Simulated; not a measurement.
**Which of these structures of LaN lies lowest?**

The calculation used DFT, PBE, all-electron LAPW, scalar-relativistic.

Each cell is taken as listed (from a database or a relaxation; residual pressures are under 0.6 GPa and forces under 0.08 eV/Å), on meshes of about 0.2 Å⁻¹ spacing; energies are extrapolated to zero smearing, with no zero-point or thermal terms. Other structures, the observed one among them, may be missing from this set and lie lower. No run is spin-polarised.

No spin–orbit coupling, which matters for the heavy atoms here.

**Question.** Order the structures by energy per atom, lowest first, and give the differences.
A.
```
La N
1.0
     0.00000    2.80644    2.80644
     2.80644    0.00000    2.80644
     2.80644    2.80644    0.00000
La N
1 1
Direct
  0.00000 0.00000 0.00000
  0.25000 0.25000 0.25000
```
(zincblende type, relaxed by us; 11×11×11 mesh on the primitive cell, smearing 0.05 eV, P = 0.0 GPa)
B.
```
La N
1.0
     4.45848    0.00000    0.00000
     0.00000    4.45848    0.00000
     0.00000    0.00000    3.75611
La N
2 2
Direct
  0.50000 0.00000 0.26149
  0.00000 0.50000 0.73851
  0.50000 0.50000 0.00000
  0.00000 0.00000 0.00000
```
(MP-relaxed cell mp-1018049; 7×7×8 mesh on the primitive cell, smearing 0.01 eV, P = 0.0 GPa)

**Answer.** A (0 meV/atom), B (62 meV/atom).

Of two timed runs behind this (inputs of 2 to 4 atoms), the shorter took 28 s of wall time and the longer 77 s, on one thread of Arm Neoverse V1 (where recorded). Launch command of the longer: `dft run input.yaml --threads 1 --pin off --max-ram 4096MiB --backend cpu --events-out ev --progress --plain --runs-dir out`. Some hosts were shared with other jobs. The program was a development build.
